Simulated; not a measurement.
# What moves the field gradients of Ta5N6?

Cell of run 1: a Materials Project structure (computed, not necessarily an observed phase), atoms as given.

Space group P6_3/mcm (No. 193); a = 5.1913, c = 10.4379 Å, γ = 120.00°.

| site | Wyckoff | site symmetry | x | y | z |
| --- | --- | --- | --- | --- | --- |
| Ta1 | 6g | m2m | 0.6762 | 0.0000 | 0.7500 |
| Ta7 | 4d | 3.2 | 0.3333 | 0.6667 | 0.5000 |
| N | 12k | ..m | 0.3413 | 0.3413 | 0.3786 |

One atom of each set is listed.

All runs are DFT with the program (plane waves and PAW, scalar-relativistic unless spin–orbit coupling is named, Γ-centred meshes, Fermi–Dirac smearing where given) in this cell.

Run 1: PBE, gradients read without the response of the cores, atoms as given; 420 eV, 7×7×4 k-points, smearing 0.05 eV.
Run 2: r2SCAN, gradients read without the response of the cores, atoms as given; 500 eV, 7×7×4 k-points, smearing 0.05 eV.
Run 3: PBE with spin–orbit coupling, gradients read without the response of the cores, atoms as given; 420 eV, 7×7×4 k-points, smearing 0.05 eV.

| run | Ta1 V_zz (η) | Ta7 V_zz (η) | N V_zz (η) |
| --- | --- | --- | --- |
| 1 | -9.94 (0.03) | -1.97 (0.00) | 0.73 (0.78) |
| 2 | ? | ? | ? |
| 3 | -10.49 (0.07) | -1.74 (0.00) | 0.72 (0.79) |

V_zz in 10²¹ V/m².

(1) Estimate the row of run 2.

## Answers

(1) Ta1: -9.30 (0.04); Ta7: -2.24 (0.00); N: 0.79 (0.70). It lies nearest to run 1, from whose tensors on these sites it differs by 0.63 at most (largest principal value of the difference, on Ta1). Taken one at a time, the functional (r2SCAN with its higher cutoff) moves the tensors on these sites by up to 0.63 (largest principal value of the change, on Ta1), spin–orbit coupling by 0.56 (Ta1). Without a gap such differences can lie within the error of the k-mesh, so this order isn't firm.

In runs 1, 2, 3 there is no gap above 0.1 eV, so the gradients can move by 10 % or more with the k-mesh.

Run times: 3 timed runs behind this (inputs of 22 atoms) took 28 s to 6.5 min of wall time each, on one thread of AMD EPYC 9R14 (Zen 4). Launch command: `dft run input.yaml --threads 1 --pin off --max-ram 3072MiB --backend cpu --events-out ev --progress --plain --runs-dir out`. The hosts were shared, so the times are rough. The program was a development build.
